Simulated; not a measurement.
Crystal: Cl.

```xyz
4
Lattice="3.1450 -2.2500 0.0000 3.1450 2.2500 0.0000 0.0000 0.0000 8.2100" Properties=species:S:1:pos:R:3 pbc="T T T"
Cl    3.1450    0.5850    3.2840
Cl    3.1450    1.6650    7.3890
Cl    3.1450   -0.5850    4.9260
Cl    3.1450   -1.6650    0.8210
```

Base run:

```yaml
Program: an electronic-structure code
Functional: r2SCAN
Potentials_or_basis: all-electron LAPW, scalar-relativistic
Cutoff: 282 eV (chosen from the basis error)
Basis_error_allowed: 0.002 eV/atom
k_mesh: 7 × 7 × 4
Occupations: fermi-dirac, width 0.05 eV
Spin: no spin polarisation
```

Its results: band gap on the k mesh 2.88 eV, indirect (least direct gap 2.93 eV); pressure -0.7 GPa; largest force 0.201 eV/Å.

Q: The run is repeated on the same cell with these changes: functional from r2SCAN to PBE. What comes out?

A: Band gap on the k mesh 2.50 eV, indirect (least direct gap 2.56 eV); pressure 0.7 GPa; largest force 0.097 eV/Å.

r2SCAN gives the wider gap, since meta-GGAs in the generalised Kohn-Sham scheme recover part of the derivative discontinuity.

Wall times with 4 atoms in the input: PBE band structure, 26 s; r2SCAN band structure, 28 s. They ran on 2 threads of Arm Neoverse V2. The times give a sense of scale, and aren't a controlled comparison. The hosts were shared, and the program was a development build.
